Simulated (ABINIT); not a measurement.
Wanted: the native input for an ABINIT 10.8.3 (patched build) run.

```
Task                : band structure
Functional          : r2SCAN
Potentials or basis : PseudoDojo NC SR PBE v0.4.1 standard
Cutoff              : 1143 eV
k mesh              : 6 × 6 × 6
Occupations         : fermi-dirac, width 0.05 eV
Spin                : no spin polarisation
```

The system is CsI.

```
Cs I
1.0
     4.56670    0.00000    0.00000
     0.00000    4.56670    0.00000
     0.00000    0.00000    4.56670
Cs I
1 1
Direct
  0.00000 0.00000 0.00000
  0.50000 0.50000 0.50000
```

The input as run:

run.abi

```
# Datasets: ground state, then fixed potential
ndtset 2

# Pseudopotentials
pp_dirpath "./"
pseudos "Cs.upf, I.upf"

# Structure
acell 8.6298122933 8.6298122933 8.6298122933
rprim
     1.0000000000     0.0000000000     0.0000000000
     0.0000000000     1.0000000000     0.0000000000
     0.0000000000     0.0000000000     1.0000000000
ntypat 2
znucl 55 53
natom 2
typat 1 2
xred
     0.0000000000     0.0000000000     0.0000000000
     0.5000000000     0.5000000000     0.5000000000

# Plane-wave basis
ecut 42.0

# Exchange and correlation
ixc -497498
usekden 1
nc_xccc_gspace 1
boxcutmin 3.0

# Bands and occupations
occopt 3
tsmear 0.00183747

# SCF cycle
nstep 100

# Output
iomode 3
prtwf 0
prteig 0
prtebands 0
enunit 1
prtden1 1
prtkden1 1

# Dataset 1
kptopt1 1
ngkpt1 6 6 6
nshiftk1 1
shiftk1 0.0 0.0 0.0
nband1 12
tolvrs1 1.0e-9

# Dataset 2: bands along G-X-M-G-R-X
iscf2 -2
getden2 1
getkden2 1
nband2 18
nbdbuf2 4
tolwfr2 1.0e-11
kptopt2 -5
ndivsm2 6
prteig2 1
kptbounds2
     0.0000000000     0.0000000000     0.0000000000
     0.0000000000     0.5000000000     0.0000000000
     0.5000000000     0.5000000000     0.0000000000
     0.0000000000     0.0000000000     0.0000000000
     0.5000000000     0.5000000000     0.5000000000
     0.0000000000     0.5000000000     0.0000000000
```

Potentials or basis: PseudoDojo NC SR PBE v0.4.1 standard.

The run is started by

```bash
$ mpirun --bind-to none -np 4 abinit run.abi > log 2>&1
```

Results of the run:

| Property | Result |
| --- | --- |
| Pressure | 0.1 GPa |
| Band gap on the k mesh | 4.41 eV, indirect (least direct gap 4.50 eV) |
| Band gap along the path | 4.41 eV, indirect (least direct gap 4.50 eV) |
| Valence electrons inside the program's atomic spheres | Cs 4.51; I 2.91 |

Caveat: a meta-GGA on potentials with a model core is unreliable; the potentials were made for another functional, which shifts forces and pressure; spin-orbit coupling is left out, which moves the levels of the heavy elements.

Wall time 6.7 min on 4 MPI ranks on Arm Neoverse V2, on a shared host, peak memory 1.2 GiB a rank.
